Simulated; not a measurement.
## TiPd₂: what symmetry allows forces and stress to be

```yaml
crystal:
  lattice:
    - [-1.73333, 1.73333, 4.51369]
    - [1.73333, -1.73333, 4.51369]
    - [1.73333, 1.73333, -4.51369]
  atoms:
    - { symbol: Ti, position: [0.00751, 0.00751, 0.00000] }
    - { symbol: Pd, position: [0.64784, 0.64784, 0.00000] }
    - { symbol: Pd, position: [0.34465, 0.34465, 0.00000] }
```

All numbers below come from DFT PBEsol, scalar-relativistic, plane waves, PAW.

Cutoff 420 eV; k points 14×14×14 on the computed 3-atom cell (Γ-centred); Gaussian smearing, width 0.10 eV; no spin polarisation.

This distorted cell has space group I4mm, with 8 operations.

Q: Without a calculation: in which directions can each atom feel a force?

A: A force must be left unchanged by every operation that keeps its atom in place, so it lies in the space that those operations leave fixed. Atoms that the group maps onto each other feel forces of one size.
| atom | site symmetry | operations at the site | equivalent to atom | allowed force (Cartesian) |
| --- | --- | --- | --- | --- |
| Ti1 | 4mm | 8 | 1 | along (0.00, 0.00, 1.00) |
| Pd2 | 4mm | 8 | 2 | along (0.00, 0.00, 1.00) |
| Pd3 | 4mm | 8 | 3 | along (0.00, 0.00, 1.00) |

That leaves 3 independent force components of 9, tied by 1 condition that the forces sum to zero, so 2 remain. A relaxation in this cell that keeps the symmetry moves the atoms in these directions alone.

Q: And the stress tensor?

A: It must be invariant under the point group, which leaves 2 independent components: yz, xz, xy vanish; xx = yy.

Q: Do the computed values obey this?

A: Yes. Forces (eV/Å):
```
Ti1  0.000  0.000 -0.263
Pd2  0.000  0.000  0.345
Pd3  0.000  0.000 -0.082
```

Stress (GPa, compression positive, xx yy zz yz xz xy): -22.36 -22.36 -19.04 0.00 0.00 0.00. The program imposes the same operations on density, forces and stress, so this confirms the analysis and is no independent test of the calculation.

The PBEsol single point behind this (3 atoms in its input) took 88 s of wall time on one thread (processor not recorded). The command was `dft run input.yaml --threads 1 --pin off --max-ram 1331MiB --backend cpu --events-out ev --progress --plain --runs-dir out`. The program was a development build.
